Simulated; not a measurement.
Energy ranking of V3Ge structures

Computed with an electronic-structure code, DFT PBE, scalar-relativistic, plane waves, PAW. All cells share a 420 eV cutoff and Γ-centred k meshes spaced at most 0.3 Å⁻¹ (0.19 for metals, 2π included).

All energies are static (0 K, no zero-point motion). Only the structures computed here compete, so a lower one can exist. The k mesh leaves about 4 meV/atom of noise in metals. No run is spin-polarised.

```
#       started from      space group  atoms  V (Å³/atom)  ΔE (meV/atom)  gap on mesh (eV)
1      database cell  Pm-3n (No. 223)      8         13.5              0              0.00
2  Cu3Au (L1_2) type  Pm-3m (No. 221)      4         13.6            123              0.00
3          ReO3 type  Pm-3m (No. 221)      4         24.3           2232              0.00
```

The lowest structure: Space group Pm-3n (No. 223), cubic, a = 4.763 Å. V has 2 V at 2.38 Å, 4 Ge at 2.66 Å and 8 V at 2.92 Å; Ge has 12 V at 2.66 Å. Its energy against the elements is -0.33 eV/atom. Energies over the elements count from the lowest elemental structures computed at the same level, with no empirical corrections.

Space group Pm-3n (No. 223). a = 4.763 Å, b = 4.763 Å, c = 4.763 Å, α = 90.00°, β = 90.00°, γ = 90.00°
```tsv
atom	site	symmetry	x	y	z
V	6c	-4m.2	0.2500	0.0000	0.5000
Ge	2a	m-3.	0.0000	0.0000	0.0000
```

The second: Space group Pm-3m (No. 221), cubic, a = 3.792 Å. V has 4 Ge at 2.68 Å and 8 V at 2.68 Å; Ge is coordinated by 12 V at 2.68 Å.

Cost: 8 of the runs behind this took 1.4 to 32 s of wall time each (median 16 s), on 1 to 2 threads of various Arm Neoverse and Intel Xeon processors (where recorded). Launch command of the longest: `dft run input.yaml --threads 1 --pin off --max-ram 2560MiB --backend cpu --events-out ev --progress --plain --runs-dir out`. Some hosts were shared, so the times are rough. The program was a development build.
